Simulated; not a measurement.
Set up this calculation, as the native input.

| Quantity | Value |
| --- | --- |
| Task | relaxation of cell and atoms |
| Functional | BLYP |
| Potentials or basis | built-in PAW |
| Cutoff | 420 eV (not typed: the program's choice for these potentials) |
| k mesh | 6 × 6 × 6 |
| Occupations | fermi-dirac, width 0.05 eV |
| Spin | no spin polarisation |

Ta2O5:

```
CELL_PARAMETERS angstrom
4.41862 -3.32676 0.00000
4.41862 3.32676 0.00000
-4.17589 0.00000 4.45973
ATOMIC_POSITIONS crystal
Ta 0.79473 0.76807 0.88091
Ta 0.23193 0.20527 0.11909
O 0.01684 0.50278 0.03111
O 0.10721 0.08208 0.27369
O 0.91792 0.89279 0.72631
O 0.49722 0.98316 0.96889
O 0.54314 0.45686 0.50000
```

The cell comes from a database or a generator and needn't be the stable form of this composition.

These files were run (other wordings do the same):

input.yaml

```yaml
crystal:
  lattice:
    - [4.418622, -3.326762, 0.0]
    - [4.418622, 3.326762, 0.0]
    - [-4.175894, 0.0, 4.459733]
  atoms:
    - { symbol: Ta, position: [0.794734, 0.768067, 0.880912] }
    - { symbol: Ta, position: [0.231933, 0.205266, 0.119088] }
    - { symbol: O, position: [0.016837, 0.502783, 0.031111] }
    - { symbol: O, position: [0.107214, 0.082077, 0.273689] }
    - { symbol: O, position: [0.917923, 0.892786, 0.726311] }
    - { symbol: O, position: [0.497217, 0.983163, 0.968889] }
    - { symbol: O, position: [0.54314, 0.45686, 0.5] }
hamiltonian:
  xc: blyp
  pseudopotentials: { kind: paw }
kpoints:
  mp_grid: { grid: [6, 6, 6] }
scf:
  occupations: { method: fermi_dirac, width: 0.05 }
output:
  forces: true
  stress: true
  eigenvalues: true
relax:
  f_tol: 0.01
  max_steps: 40
  cell: { stress_tol: 0.05 }
```

Potentials or basis: built-in PAW.

Command:

```bash
$ dft run input.yaml --threads 4 --pin off --max-ram 11264MiB --backend cpu --events-out ev --progress --plain --runs-dir out
```

Results of the run:

| Quantity | Value |
| --- | --- |
| Relaxed volume | 19.12 Å³/atom |
| Relaxed cell | a = 5.542 Å, b = 5.542 Å, c = 6.102 Å, α = 122.30°, β = 122.30°, γ = 74.76° |
| Space group after relaxing (to 0.05 Å) | C2/m (No. 12) |
| Energy gained by relaxing | 6.0 meV/atom |
| Ionic steps | 9 |
| Pressure after relaxing | 0.0 GPa |
| Largest force after relaxing | 0.004 eV/Å |
| Band gap on the k mesh | 3.22 eV, indirect (least direct gap 3.36 eV) |

Caveat: the plane-wave basis is chosen anew once the cell has moved, so the energies of steps on either side of that aren't comparable; the pressure holds a Pulay correction of +0.5 GPa for the finite cutoff; spin-orbit coupling is left out, which moves the levels of the heavy elements; the PAW data sets come from PBE, with cores solved anew for the run's functional, which leaves a small shift of forces and pressure.

It took 53 s on 4 threads of Arm Neoverse V2 (shared host), peak memory 0.61 GiB.
